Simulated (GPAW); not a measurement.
# PtSe2 (Sudovikovite) (P-3m1) in GPAW: notebook

One crystal, PtSe2 (Sudovikovite), is run at these levels: GLLB-SC, C09-vdW, PBE; tasks: band structure, equation of state.

All numbers are computed with GPAW 26.7.0; they aren't measurements. Logs are shortened: lines on timing, memory, paths and dates and some standing lists are left out, and cuts for length are marked. The log counts tension as positive stress, the text compression.

**1. Starting point**

It takes space group P-3m1 (No. 164, trigonal). Conventional cell: a = 3.724 Å, b = 3.724 Å, c = 5.062 Å, α = 90.00°, β = 90.00°, γ = 120.00°. Pt (site symmetry -3m) is surrounded by 6 Se at 2.49 Å. Se (site symmetry 3m) has 3 Pt at 2.49 Å as nearest neighbours.

**2. Band structure, GLLB-SC**

The input, run.py:

```python
from ase.dft.bandgap import bandgap
from ase.io import read, write
from gpaw import GPAW, PW

atoms = read('POSCAR')

calc = GPAW(mode=PW(600),
            xc='GLLBSC',
            kpts={'size': (6, 6, 4), 'gamma': True},
            occupations={'name': 'fermi-dirac', 'width': 0.05},
            nbands=26,
            convergence={'density': 1e-05, 'energy': 1e-05},
            maxiter=150,
            txt='gpaw.txt')
atoms.calc = calc
energy = atoms.get_potential_energy()
calc.write('gs.gpw')
write('result.traj', atoms)
print('Fermi level:', round(calc.get_fermi_level(), 4), 'eV')
print(f'Gap: {bandgap(calc)[0]:.4f} eV, direct: {bandgap(calc, direct=True)[0]:.4f} eV')

path = atoms.cell.bandpath('GMKGALHA,LM,KH', npoints=80, eps=1e-4)
bs_calc = calc.fixed_density(kpts=path, symmetry='off', nbands=41,
                             convergence={'bands': 'CBM+6.0', 'eigenstates': 1e-6}, txt='bands.txt')
bs = bs_calc.band_structure()
bs.write('bs.json')
print(f'Gap on the path: {bandgap(bs_calc)[0]:.4f} eV')

homo, lumo = bs_calc.get_homo_lumo()
response = calc.hamiltonian.xc.response
dxc_pot = response.calculate_discontinuity_potential(homo, lumo)
ks_gap, dxc = bs_calc.hamiltonian.xc.response.calculate_discontinuity(dxc_pot)
print(f'Kohn-Sham gap {ks_gap:.4f} eV, discontinuity {dxc:.4f} eV, gap {ks_gap + dxc:.4f} eV')
```

The input, POSCAR:

```
PtSe2
1.0
    3.7240000000      0.0000000000      0.0000000000
   -1.8620000000      3.2250786037      0.0000000000
    0.0000000000      0.0000000000      5.0620000000
Pt Se
1 2
Direct
    0.0000000000      0.0000000000      0.0000000000
    0.6666666667      0.3333333333      0.7500000000
    0.3333333333      0.6666666667      0.2500000000
```

Potentials or basis: the program's PAW data sets (release 1.2.1) made for this functional, pw.

The run is started by

```console
> OMP_NUM_THREADS=1 python run.py
```

gpaw.txt:

```text
___ ___ ___ _ _ _
 |   |   |_  | | | |
 | | | | | . | | | |
 |__ |  _|___|_____|  26.7.0
 |___|_|

Input parameters:
  convergence: {density: 1e-05,
                energy: 1e-05}
  kpts: {gamma: True,
         size: (6, 6, 4)}
  maxiter: 150
  mode: {ecut: 600.0,
         name: pw}
  nbands: 26
  occupations: {name: fermi-dirac,
                width: 0.05}
  xc: GLLBSC

System changes: positions, numbers, cell, pbc, initial_charges, initial_magmoms

Initialize ...

species:
  Pt:
    name:    Platinum
    Z:       78.0
    valence: 16
    core:    62
    charge:  0.0  # [|e|]
    compensation charges:
      type: gauss
      rc: 0.41  # [Å]
      lmax: 2
    cutoffs:
      filter: 2.26  # [Å]
      core: 2.26  # [Å]
    projectors
    | kind |    occ | energy [eV] | rcut [Å] |
    |------|--------|-------------|----------|
    |   6s |  1.000 |      -8.677 |    1.307 |
    |   5p |  6.000 |     -58.996 |    1.371 |
    |   6p |  0.000 |      -2.754 |    1.371 |
    |   5d |  9.000 |      -9.406 |    1.307 |
    |    s |        |      18.535 |    1.307 |
    |    d |        |      17.806 |    1.307 |

    Using partial waves for Pt as LCAO basis

  Se:
    name:    Selenium
    Z:       34.0
    valence: 6
    core:    28
    charge:  0.0  # [|e|]
    compensation charges:
      type: gauss
      rc: 0.27  # [Å]
      lmax: 2
    cutoffs:
      filter: 1.77  # [Å]
      core: 2.61  # [Å]
    projectors
    | kind |    occ | energy [eV] | rcut [Å] |
    |------|--------|-------------|----------|
    |   4s |  2.000 |     -19.929 |    0.847 |
    |   4p |  4.000 |      -9.440 |    1.005 |
    |    s |        |       7.282 |    0.847 |
    |    p |        |      17.771 |    1.005 |
    |    d |        |       0.000 |    0.847 |

    Using partial waves for Se as LCAO basis

Reference energy: -632353.981557  # eV

Spin-paired calculation

Convergence criteria:
 Maximum [total energy] change in last 3 cyles: 1e-05 eV / valence electron
 Maximum integral of absolute [dens]ity change: 1e-05 electrons / valence electron
 Maximum integral of absolute [eigenst]ate change: 4e-08 eV^2 / valence electron
 Maximum number of scf [iter]ations: 150
 (Square brackets indicate name in SCF output, whereas a 'c' in
 the SCF output indicates the quantity has converged.)

Symmetries present (total): 12

  ( 1  1  0)  ( 1  1  0)  ( 1  0  0)  ( 1  0  0)  ( 0  1  0)  ( 0  1  0)
  ( 0 -1  0)  (-1  0  0)  ( 0  1  0)  (-1 -1  0)  ( 1  0  0)  (-1 -1  0)
  ( 0  0  1)  ( 0  0 -1)  ( 0  0  1)  ( 0  0 -1)  ( 0  0 -1)  ( 0  0  1)

  ( 0 -1  0)  ( 0 -1  0)  (-1  0  0)  (-1  0  0)  (-1 -1  0)  (-1 -1  0)
  ( 1  1  0)  (-1  0  0)  ( 1  1  0)  ( 0 -1  0)  ( 1  0  0)  ( 0  1  0)
  ( 0  0 -1)  ( 0  0  1)  ( 0  0  1)  ( 0  0 -1)  ( 0  0  1)  ( 0  0 -1)

144 k-points: 6 x 6 x 4 Monkhorst-Pack grid + [1/12,1/12,1/8]
24 k-points in the irreducible part of the Brillouin zone
       k-points in crystal coordinates                weights
   0:     0.00000000    0.00000000    0.00000000          1/144
   1:     0.00000000    0.00000000    0.25000000          2/144
   2:     0.00000000    0.00000000    0.50000000          1/144
   3:     0.16666667    0.00000000   -0.25000000          6/144
   4:     0.16666667    0.00000000    0.00000000          6/144
   5:     0.16666667    0.00000000    0.25000000          6/144
   6:     0.16666667    0.00000000    0.50000000          6/144
   7:     0.33333333   -0.16666667    0.00000000          6/144
   8:     0.33333333   -0.16666667    0.25000000         12/144
   9:     0.33333333   -0.16666667    0.50000000          6/144
          ...
  23:     0.50000000    0.50000000    0.50000000          3/144

Wave functions: Plane wave expansion
  Cutoff energy: 600.000 eV
  Number of coefficients (min, max): 2007, 2051
  Pulay-stress correction: 0.000000 eV/Ang^3 (de/decut=0.000000)
  Using FFTW library
  ScaLapack parameters: grid=1x1, blocksize=None
  Wavefunction extrapolation:
    Improved wavefunction reuse through dual PAW basis

Occupation numbers: Fermi-Dirac:
  width: 0.0500  # eV

Eigensolver
   Davidson(niter=2)

Densities:
  Coarse grid: 24*24*30 grid
  Fine grid: 48*48*60 grid
  Total Charge: 0.000000

Density mixing:
  Method: separate
  Backend: msr1
  Linear mixing parameter: 0.05
  old densities: 10
  Width of damping distribution: 1.1
  Damping of long wavelength oscillations: 20

Hamiltonian:
  XC and Coulomb potentials evaluated on a 48*48*60 grid
  Using the GLLBSC Exchange-Correlation functional
  External potential:
    NoExternalPotential

XC parameters: GLLBSC functional being used consists of
  -----------------------------------------------------------------------
  | Weight | Module     | Description                                   |
  -----------------------------------------------------------------------
  |  1.000 | SCREENING  | GGA_X_PBE_SOL with 2 nearest neighbor stencil |
  |  1.000 | RESPONSE   | eps=0.0500 eV                                 |
  |  1.000 | XC         | GGA_C_PBE_SOL with 2 nearest neighbor stencil |
  -----------------------------------------------------------------------

Number of atoms: 3
Number of atomic orbitals: 20
Number of bands in calculation: 26
Number of valence electrons: 28
Bands to converge: occupied

... initialized

Initializing position-dependent things.

Density initialized from atomic densities
Creating initial wave functions:
  20 bands from LCAO basis set
  6 bands from random numbers

            Se

        Se

       Pt

Atomic positions and initial magnetic moments

Positions:
   0 Pt     0.000000    0.000000    0.000000    ( 0.0000,  0.0000,  0.0000)
   1 Se     1.862000    1.075026    3.796500    ( 0.0000,  0.0000,  0.0000)
   2 Se    -0.000000    2.150052    1.265500    ( 0.0000,  0.0000,  0.0000)

Unit cell:
           periodic     x           y           z      points  spacing
  1. axis:    yes    3.724000    0.000000    0.000000    24     0.1344
  2. axis:    yes   -1.862000    3.225079    0.000000    24     0.1344
  3. axis:    yes    0.000000    0.000000    5.062000    30     0.1687

  Lengths:   3.724000   3.724000   5.062000
  Angles:   90.000000  90.000000 120.000000

Effective grid spacing dv^(1/3) = 0.1521

iter:   1   -17.641388
iter:   2   -17.381261   -0.96  -1.31
iter:   3   -16.761999   -2.55  -1.33
iter:   4   -16.095647   -2.51  -1.54
iter:   5   -16.072569   -3.65  -1.72
iter:   6   -16.022424   -3.91  -1.87
iter:   7   -16.040581   -4.01  -2.00
iter:   8   -16.095759   -3.58  -2.18
iter:   9   -16.093884   -5.09  -2.97
iter:  10   -16.109683   -4.90  -2.98
iter:  11   -16.104311   -6.05  -3.64
iter:  12   -16.107082   -6.34  -3.59
iter:  13   -16.106721   -7.63c -4.27
iter:  14   -16.106769   -8.84c -4.79
iter:  15   -16.106801c  -9.09c -4.98
iter:  16   -16.106814c -10.21c -5.30c

Converged after 16 iterations.

Dipole moment: (0.000000, -0.000000, -0.000000) |e|*Ang

Energy contributions relative to reference atoms: (reference = -632353.981557)

Kinetic:        +88.617372
Potential:      -85.940547
External:        +0.000000
XC:             -18.705811
Entropy (-ST):   -0.006998
Local:           -0.074330
SIC:             +0.000000
--------------------------
Free energy:    -16.110313
Extrapolated:   -16.106814

GLLBSC response reference energy: 7.41196 eV (from Fermi level)

Showing only first 2 kpts
 Kpt  Band  Eigenvalues  Occupancy
  0    12      6.44580    2.00000
  0    13      7.87434    0.00019
  0    14      8.85885    0.00000
  0    15      8.85890    0.00000

  1    12      6.21031    2.00000
  1    13      6.68433    2.00000
  1    14      9.27915    0.00000
  1    15      9.27916    0.00000

Fermi level: 7.41194

No gap
No difference between direct/indirect transitions
Writing to gs.gpw (mode='')
```

It took 51 s on 1 thread of AMD EPYC 9R14 (Zen 4), shared host; peak memory 0.35 GiB.

What came out:

```
Band gap along the path : none (metal or under the smearing width)
```

Levels at the corners of the path, in eV from the Fermi level:
| point | band 11 | band 12 | band 13 | band 14 | band 15 | band 16 | band 17 | band 18 |
| --- | --- | --- | --- | --- | --- | --- | --- | --- |
| Γ | -2.87 | -0.97 | -0.97 | 0.46 | 1.45 | 1.45 | 3.83 | 4.39 |
| M | -3.76 | -3.61 | -3.41 | -3.17 | 0.64 | 2.35 | 4.83 | 6.06 |
| K | -4.12 | -2.56 | -1.97 | -1.97 | 0.02 | 0.02 | 4.09 | 7.83 |
| Γ | -2.87 | -0.97 | -0.97 | 0.46 | 1.45 | 1.45 | 3.83 | 4.39 |
| A | -2.81 | -1.89 | -1.40 | -1.40 | 2.29 | 2.29 | 4.99 | 6.46 |
| L | -3.84 | -3.52 | -2.72 | -1.32 | 0.98 | 1.53 | 4.61 | 5.07 |
| H | -4.04 | -4.03 | -2.76 | -2.76 | 2.03 | 2.03 | 6.55 | 7.48 |
| A | -2.81 | -1.89 | -1.40 | -1.40 | 2.29 | 2.29 | 4.99 | 6.46 |
| L | -3.84 | -3.52 | -2.72 | -1.32 | 0.98 | 1.53 | 4.61 | 5.07 |
| M | -3.76 | -3.61 | -3.41 | -3.17 | 0.64 | 2.35 | 4.83 | 6.06 |
| K | -4.12 | -2.56 | -1.97 | -1.97 | 0.02 | 0.02 | 4.09 | 7.83 |
| H | -4.04 | -4.03 | -2.76 | -2.76 | 2.03 | 2.03 | 6.55 | 7.48 |

Caveat: a model potential gives levels but no total energy; spin-orbit coupling is left out, which moves the levels of the heavy elements.

**3. Band structure, C09-vdW, spin-orbit coupling, no magnetisation**

The input, run.py:

```python
import numpy as np
from ase.dft.bandgap import bandgap
from ase.io import read, write
from gpaw import GPAW, PW
from gpaw.spinorbit import soc_eigenstates

atoms = read('PtSe2.cif')

calc = GPAW(mode=PW(600),
            xc={'name': 'C09-vdW', 'backend': 'libvdwxc'},
            kpts={'size': (6, 6, 4), 'gamma': True},
            occupations={'name': 'fermi-dirac', 'width': 0.05},
            nbands=26,
            convergence={'density': 1e-05, 'energy': 1e-05},
            maxiter=150,
            txt='gpaw.txt')
atoms.calc = calc
energy = atoms.get_potential_energy()
forces = atoms.get_forces()
calc.write('gs.gpw')
write('result.traj', atoms)
print(f'Energy: {energy:.6f} eV')
print('Forces (eV/A):')
print(forces.round(4))
print('Fermi level:', round(calc.get_fermi_level(), 4), 'eV')
print(f'Gap: {bandgap(calc)[0]:.4f} eV, direct: {bandgap(calc, direct=True)[0]:.4f} eV')

path = atoms.cell.bandpath('GMKGALHA,LM,KH', npoints=80, eps=1e-4)
bs_calc = calc.fixed_density(kpts=path, symmetry='off', nbands=41,
                             convergence={'bands': 'CBM+6.0', 'eigenstates': 1e-6}, txt='bands.txt')
bs = bs_calc.band_structure()
bs.write('bs.json')
print(f'Gap on the path: {bandgap(bs_calc)[0]:.4f} eV')

soc = soc_eigenstates(bs_calc, theta=90, phi=0)
np.savetxt('soc_bands.dat', soc.eigenvalues(), fmt='%.4f')
mesh = soc_eigenstates('gs.gpw', theta=90, phi=0)
np.savetxt('soc_mesh.dat', mesh.eigenvalues(), fmt='%.4f')
print('Fermi level with spin-orbit coupling:', round(mesh.fermi_level, 4), 'eV')
```

The input, PtSe2.cif:

```cif
data_PtSe2
_cell_length_a 3.72400000
_cell_length_b 3.72400000
_cell_length_c 5.06200000
_cell_angle_alpha 90.00000000
_cell_angle_beta 90.00000000
_cell_angle_gamma 120.00000000
_space_group_name_H-M_alt 'P1'
_space_group_name_Hall 'P 1'
_space_group_IT_number 1
loop_
_space_group_symop_operation_xyz
'x,y,z'
loop_
_atom_site_label
_atom_site_type_symbol
_atom_site_symmetry_multiplicity
_atom_site_Wyckoff_symbol
_atom_site_fract_x
_atom_site_fract_y
_atom_site_fract_z
_atom_site_occupancy
Pt1 Pt 1 a 0.0000000000 0.0000000000 0.0000000000 1
Se1 Se 1 a 0.6666666667 0.3333333333 0.7500000000 1
Se2 Se 1 a 0.3333333333 0.6666666667 0.2500000000 1
```

Potentials or basis: GPAW PAW data sets (gpaw-data 1.2.1), pw.

The run is started by

```console
> OMP_NUM_THREADS=1 python run.py
```

Run time: 49 s. Hardware: 1 thread of AMD EPYC 9R14 (Zen 4), shared host; peak memory 0.41 GiB.

Results (log left out):

```yaml
Free_energy: 157.2031 eV
Largest_force: 0.771 eV/Å
Band_gap_along_the_path: none (metal or under the smearing width)
```

Forces on the atoms (eV/Å):
```
Pt   0.000  0.000  0.000
Se   0.000  0.000 -0.771
Se   0.000  0.000  0.771
```

Levels at the corners of the path, in eV from the Fermi level:
```
point  band 25  band 26  band 27  band 28  band 29  band 30  band 31  band 32
    Γ    -0.80    -0.80     0.40     0.40     1.34     1.34     1.47     1.47
    M    -3.26    -3.26    -2.74    -2.74     0.64     0.64     2.29     2.29
    K    -1.94    -1.94    -1.73    -1.73    -0.09    -0.09     0.08     0.08
    Γ    -0.80    -0.80     0.40     0.40     1.34     1.34     1.47     1.47
    A    -1.65    -1.65    -1.27    -1.27     2.21     2.21     2.29     2.29
    L    -2.89    -2.89    -1.33    -1.33     0.94     0.94     1.48     1.48
    H    -2.55    -2.55    -2.33    -2.33     1.90     1.90     1.99     1.99
    A    -1.65    -1.65    -1.27    -1.27     2.21     2.21     2.29     2.29
    L    -2.89    -2.89    -1.33    -1.33     0.94     0.94     1.48     1.48
    M    -3.26    -3.26    -2.74    -2.74     0.64     0.64     2.29     2.29
    K    -1.94    -1.94    -1.73    -1.73    -0.09    -0.09     0.08     0.08
    H    -2.55    -2.55    -2.33    -2.33     1.90     1.90     1.99     1.99
```

Caveat: spin-orbit coupling was added after a scalar SCF, so levels and gaps hold it while energy, forces, pressure and moments don't; this program's spin-orbit splittings come out too wide for heavy elements; the PAW data sets were made with another functional, which shifts forces and pressure a little.

**4. Equation of state, PBE**

The input, run.py:

```python
from ase.eos import EquationOfState
from ase.io import Trajectory, read
from ase.units import GPa
from gpaw import GPAW, PW, setup_paths

setup_paths.insert(0, '.')

atoms = read('PtSe2.xyz')

traj = Trajectory('eos.traj', 'w')
volumes, energies = [], []
for x in [0.94, 0.96, 0.98, 1.0, 1.02, 1.04, 1.06]:
    a = atoms.copy()
    a.set_cell(atoms.cell * x**(1 / 3), scale_atoms=True)
    calc = GPAW(mode=PW(600),
                xc='PBE',
                kpts={'size': (6, 6, 4), 'gamma': True},
                occupations={'name': 'fermi-dirac', 'width': 0.05},
                setups={'Pt': 'jth', 'Se': 'jth'},
                nbands=-12,
                convergence={'density': 1e-05, 'energy': 1e-05},
                maxiter=150,
                txt=f'eos-{x:.2f}.txt')
    a.calc = calc
    energies.append(a.get_potential_energy(force_consistent=True))
    volumes.append(a.get_volume())
    p = -a.get_stress()[:3].mean() / GPa
    calc.write(f'eos-{x:.2f}.gpw')
    traj.write(a)
    print(f'{x:.2f} {volumes[-1]:10.4f} A^3 {energies[-1]:14.6f} eV {p:9.3f} GPa', flush=True)

v0, e0, B = EquationOfState(volumes, energies, eos='birchmurnaghan').fit()
print(f'V0 = {v0:.4f} A^3, E0 = {e0:.6f} eV, B0 = {B / GPa:.2f} GPa')
```

The input, PtSe2.xyz:

```xyz
3
Lattice="3.7240000000 0.0000000000 0.0000000000 -1.8620000000 3.2250786037 0.0000000000 0.0000000000 0.0000000000 5.0620000000" Properties=species:S:1:pos:R:3 pbc="T T T"
Pt     0.0000000000      0.0000000000      0.0000000000
Se     1.8620000002      1.0750262011      3.7965000000
Se    -0.0000000002      2.1500524026      1.2655000000
```

Potentials or basis: JTH PAW 2.0, PBE, pw.

The run is started by

```console
> OMP_NUM_THREADS=1 python run.py
```

Wall time 94 s (1 thread of AMD EPYC 9R14 (Zen 4), shared host); peak memory 0.34 GiB.

Results (log left out):

| Item | Value |
| --- | --- |
| Equilibrium volume | 21.66 Å³/atom (rough: see the caveat) |
| Bulk modulus at fixed shape and positions | 83 GPa (rough) |

Energy against volume, from the lowest point:
| volume (Å³/atom) | energy (meV/atom) |
| --- | --- |
| 19.049 | 125.69 |
| 19.455 | 83.55 |
| 19.860 | 51.51 |
| 20.265 | 29.05 |
| 20.671 | 13.61 |
| 21.076 | 3.47 |
| 21.481 | 0.00 |

Caveat: the fit is doubtful: noisy points or a state that changes with volume; the minimum lies near or beyond the end of the volumes run; the program truncates these outside data sets; the cell was scaled at fixed shape and fractional positions, which overstates the stiffness of a crystal with free parameters, most of all of layers and chains.
